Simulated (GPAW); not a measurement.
Crystal: BiTeBr.

```xyz
3
Lattice="4.3096 0.0000 0.0000 -2.1548 3.7322 0.0000 0.0000 0.0000 6.8078" Properties=species:S:1:pos:R:3 pbc="T T T"
Bi    0.0000    0.0000    0.0419
Te    0.0000    2.4882    1.7764
Br    2.1548    1.2441    4.9896
```

The cell is a database's computed one.

| Item | Value |
| --- | --- |
| Program | GPAW 26.7.0 |
| Task | single point |
| Functional | PBEsol |
| Potentials or basis | PAW data sets generated in the run's folder for this functional |
| Cutoff | 600 eV |
| Basis | pw |
| k mesh | 7 × 7 × 4 |
| Occupations | fermi-dirac, width 0.05 eV |
| Spin | no spin polarisation |

On this cell: pressure -1.2 GPa; largest force 0.113 eV/Å; band gap on the k mesh 1.19 eV, direct.

The same run follows on a disturbed copy (atoms moved at random, drawn with an rms of 0.05 Å):

```
Bi Te Br
1.0
     4.30963    0.00000    0.00000
    -2.15481    3.73224    0.00000
     0.00000    0.00000    6.80777
Bi Te Br
1 1 1
Direct
  0.99564 0.99766 0.00687
  0.33599 0.66827 0.26218
  0.66675 0.33801 0.72254
```

Task: What does the disturbed cell give?

Result: The energy moves by +6.0 meV/atom; pressure -1.7 GPa; largest force 0.314 eV/Å; band gap on the k mesh 1.16 eV, direct.

Forces on the atoms (eV/Å):
```
Bi   0.063  0.042 -0.177
Te  -0.082 -0.029 -0.136
Br   0.019 -0.013  0.313
```

Stress tensor (GPa, compression positive):
```
-1.60  0.12 -0.25
 0.12 -1.63 -0.04
-0.25 -0.04 -1.84
```

Caveats: spin-orbit coupling is left out, which as a rule narrows the gap of such compounds by several tenths of an eV; an odd mesh through Γ misses points on the zone boundary, where band edges often lie; this functional lacks dispersion, which binds the layers, so the pressure and a relaxed spacing across them are unreliable (some runs).

Time and hardware: of two timed runs behind this (PBEsol single point; inputs of 3 atoms), the shorter took 58 s of wall time and the longer 2.9 min, on one thread of Arm Neoverse V1. The hosts were shared with other jobs.
